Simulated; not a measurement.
## YbSn$_{3}$: settings compared

The command:

```bash
dft run input.yaml --threads 1 --pin off --max-ram 2560MiB --backend cpu --events-out ev --progress --plain --runs-dir out
```

The input file (plane waves):

```yaml
crystal:
  lattice:
    - [4.63407648, 0.0, 0.0]
    - [0.0, 4.63407648, 0.0]
    - [0.0, 0.0, 4.63407648]
  atoms:
    - { symbol: Sn, position: [0.0, 0.5, 0.5] }
    - { symbol: Sn, position: [0.5, 0.0, 0.5] }
    - { symbol: Sn, position: [0.5, 0.5, 0.0] }
    - { symbol: Yb, position: [0.0, 0.0, 0.0] }
  symmetry: { tolerance: 0.0003 }
kpoints:
  mp_grid: { grid: [4, 4, 4], shift: [0, 0, 0] }
magnetization:
  spin_polarized: false
scf:
  occupations: { method: tetrahedron }
hamiltonian:
  pseudopotentials: { kind: paw }
  xc: lda
basis:
  ecutwfc: 420
output:
  forces: true
  stress: true
  eigenvalues: true
  write_density: true
  write_potential: true
  elf: true
  volumetric_format: npy
```

Origin of the cell: a database entry, scaled a little.

Output of this run (shortened):

```
Warning: output.forces, output.stress, relax.cell or npt_langevin: where a Kohn–Sham band that disperses or a degenerate level is filled in part under the method tetrahedron, the forces or th […]
band count auto-derived: 41 (N_el = 66.0; filled up to band 33; 40 by the electrons, moments and atoms)
Pseudopotentials: kind: paw
Pseudopotential: Sn, paw, valence charge 14, recommended cutoff 420 eV (normal), Sn.paw
Pseudopotential: Yb, paw, valence charge 24, recommended cutoff 420 eV (normal), Yb.paw
Functional definition: SPW92
  exchange = slater_x
  correlation = pw_c
Crystal: 4 atoms, lattice volume = 99.515 Å³
Basis set: ecut = 420 eV, 1935 PW (Γ)
Bands: 41, of which v1, the nominal top of the filled ones, is band 33 counted from 1 (32 counted from 0)
Symmetry: 48 space group operations
Space group: Pm-3m (ITA 221), of the structure as read, at distance tolerance 1.4e-3 Å
k-points: 10 of 64
[… 6 lines left out …]
Initial density: superposition of atomic densities (chi_scale 0.1, normalization cell)
Functional: x = slater, c = lda
SCF iter   1: F=—  HF=-31201.381612 eV  Δρ=1.55e-2  dr2=3.74e-1
SCF iter   2: F=—  HF=-31201.317321 eV  Δρ=2.33e-2  dr2=4.83e-1  defer=16
SCF iter   3: F=—  HF=-31201.488797 eV  Δρ=3.38e-2  dr2=1.12e0  defer=16  recentre
SCF iter   4: F=—  HF=-31201.270483 eV  Δρ=1.08e-2  dr2=1.51e-1  defer=16
SCF iter   5: F=—  HF=-31201.252500 eV  Δρ=3.38e-3  dr2=2.04e-2  defer=16
[… 2 lines left out …]
SCF iter   8: F=—  HF=-31201.250713 eV  Δρ=9.49e-4  dr2=9.45e-4  defer=16
SCF iter   9: F=—  HF=-31201.250564 eV  Δρ=1.06e-4  dr2=1.27e-5  defer=16
SCF iter  10: F=—  HF=-31201.250557 eV  Δρ=5.53e-5  dr2=3.02e-6  defer=16
SCF iter  11: F=—  HF=-31201.250563 eV  Δρ=2.19e-5  dr2=5.31e-7  defer=16
SCF iter  12: F=-31201.250568 eV  HF=-31201.250568 eV  Δρ=5.23e-6  dr2=3.31e-8
SCF 1 converged in 12 iterations: F = -31201.250568 eV  dr2 = 3.31e-8
SCF converged after 12 iterations
Stability not checked: this state was not tested for a lower state beside it, because cold or Methfessel-Paxton smearing, or corrected tetrahedra, fill the levels in a way that the test cannot read (fill_not_monotonic; […]
Free energy (F): -31201.250568 eV
Harris-Foulkes:  -31201.250568 eV  (|F-HF|=4.44e-8)
Internal energy: -31201.245233 eV  (E = F + TS)
E sigma→0 (E₀):  -31201.250568 eV
Entropy (-TS):   -0.005335 eV (-1.334 meV/atom)
Fermi energy:    12.920992 eV
--- Per-component energies (eV) ---
  E_band       = -111.892079
  E_kinetic    = 925.548002
  E_local      = -8296.093758  (includes V_loc(G=0)·N_el)
  E_nonlocal   = 468.498070
  E_hartree    = 4120.716783
  E_xc         = -1303.188825
  E_vxc        = -504.250378  (∫ρ·V_xc dr)
  E_paw        = -19100.106892  (= ΣΔE_a)
  E_vpaw       = -947.011717  (= ΣTr[D̂ρ^β])
  E_aug_tail   = 0.000001  (compensation charges beyond the density's cutoff)
  E_ewald      = -8020.077074
  E_core_change = 3.458460  (= ΣΔE_core)
  E_smearing   = -0.005335  (= −TS)
  Σ components = -31201.250568   (vs F -31201.250568, Δ=0.00e0)
--- Forces (eV/Å), atoms counted from 1 ---
  atom   1  Sn     0.000000    -0.000000     0.000000
  atom   2  Sn    -0.000000    -0.000000     0.000000
  atom   3  Sn     0.000000    -0.000000     0.000000
  atom   4  Yb    -0.000000     0.000000    -0.000000
  max |Σ_I F_I| component: 0.0 eV/Å
--- Stress (GPa, compression-positive) ---
       -2.967268      -0.000000       0.000000
        0.000000      -2.967268       0.000000
        0.000000      -0.000000      -2.967268
  P = ⅓ Tr σ = -2.9673 GPa (-29.673 kbar)
```

The same input was run again with these changes:

1. `scf.mixing.preconditioner` default → local_kerker
2. `basis.ecutwfc` 420 → "25.7 Ry"; `scf.convergence.dr2_threshold` default → 1.0e-11
3. `scf.convergence.dr2_threshold` default → 1.0e-08; `hamiltonian.pseudopotentials` { kind: paw } → { kind: nc }
4. `hamiltonian.hubbard` default → { sites: [{ species: Sn, l: g, u_eff: 30.0 }] }; `scf.max_iter` default → 50

```tsv
run	end	SCF iterations	P (GPa)	max force component (eV/Å)	moment (μB)	ΔE(σ→0) (meV/atom)
base	converged	12	-2.97	0.000	–	0
1	converged	12	-2.97	0.000	–	0.00
2	converged	16	-2.94	0.000	–	2.19
3	input refused	0	–	–	–	–
4	input refused	0	–	–	–	–
```

Energies are compared only where functional, datasets, charge and starting cell are the same.

Caveats of the base run: f shells without a U or exact exchange are poorly placed; forces and stress under tetrahedra may miss the slope of the energy; no spin polarisation, so a magnetic state may lie lower; no spin-orbit coupling, though heavy elements are present; the k mesh is coarse if the cell is a metal.

Run 2: the cutoff lies below the datasets' advice.

The base run ran for 4.2 s on 1 thread of Arm Neoverse V1, on a shared host, peak memory 0.34 GiB, from the program's own first density.
